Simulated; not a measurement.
Crystal: EuZn2As2.

```
CELL_PARAMETERS angstrom
4.20701 0.00000 0.00000
-2.10350 3.64337 0.00000
0.00000 0.00000 7.08760
ATOMIC_POSITIONS crystal
Eu 0.00000 0.00000 0.00000
As 0.33333 0.66667 0.26695
As 0.66667 0.33333 0.73305
Zn 0.33333 0.66667 0.63249
Zn 0.66667 0.33333 0.36751
```

The cell is a database's computed one.

| Property | Result |
| --- | --- |
| Program | unnamed code |
| Task | relaxation of cell and atoms |
| Functional | PBEsol |
| Dispersion | D4 |
| Potentials or basis | built-in PAW |
| Cutoff | 420 eV (not typed: the program's choice for these potentials) |
| k mesh | 7 × 7 × 4 |
| Occupations | fermi-dirac, width 0.05 eV |
| Spin | collinear spin, ferromagnetic start |
| Starting moments | [7.0, 0.0, 0.0, 0.0, 0.0] μB |

At the start: volume 21.73 Å³/atom.

Task: How do energy, volume and symmetry change on relaxing?

Result: It ends after 6 steps and the volume is 20.32 Å³/atom (-6.5 %); space group P-3m1 (No. 164, to 0.05 Å); moment 6.96 μB per cell.

The path:
| step | energy change (eV) | largest force (eV/Å) | volume (Å³) |
| --- | --- | --- | --- |
| 1 | 0.0000 | 0.0982 | 108.64 |
| 2 | -0.0899 | 0.2917 | 100.36 |
| 3 | -0.1023 | 0.0509 | 101.68 |
| 4 | -0.1029 | 0.0188 | 101.64 |
| 5 | -0.1030 | 0.0004 | 101.60 |
| 6 | -0.1001 | 0.0009 | 101.60 |

Final structure:
```cif
data_structure
_symmetry_space_group_name_H-M 'P 1'
_symmetry_Int_Tables_number 1
_cell_length_a 4.1474
_cell_length_b 4.1474
_cell_length_c 6.8200
_cell_angle_alpha 90.000
_cell_angle_beta 90.000
_cell_angle_gamma 120.000
_cell_volume 101.60
loop_
_atom_site_label
_atom_site_type_symbol
_atom_site_fract_x
_atom_site_fract_y
_atom_site_fract_z
_atom_site_occupancy
Eu1 Eu 0.00000 0.00000 0.00000 1
As1 As 0.33333 0.66667 0.26157 1
As2 As 0.66667 0.33333 0.73843 1
Zn1 Zn 0.33333 0.66667 0.63628 1
Zn2 Zn 0.66667 0.33333 0.36372 1
```

Caveat: the plane-wave basis is chosen anew once the cell has moved, so the energies of steps on either side of that aren't comparable; a cell with one magnetic atom can't hold antiferromagnetic order, which such compounds often take; without U or exact exchange the f levels are misplaced, which can close gaps and shift moments and volumes; pairwise dispersion overbinds metals, which lowers pressure and volume; the PAW data sets come from PBE, with cores solved anew for the run's functional, which leaves a small shift of forces and pressure.

Time and hardware: the PBEsol+D4 cell relaxation behind this (5 atoms in its input) took 21 s of wall time on 2 threads of AMD EPYC 9R45 (Zen 5), with a peak memory of 0.67 GiB. Command: `dft run input.yaml --threads 2 --pin off --max-ram 5632MiB --backend cpu --events-out ev --progress --plain --runs-dir out`. The host was shared, and the program was a development build.
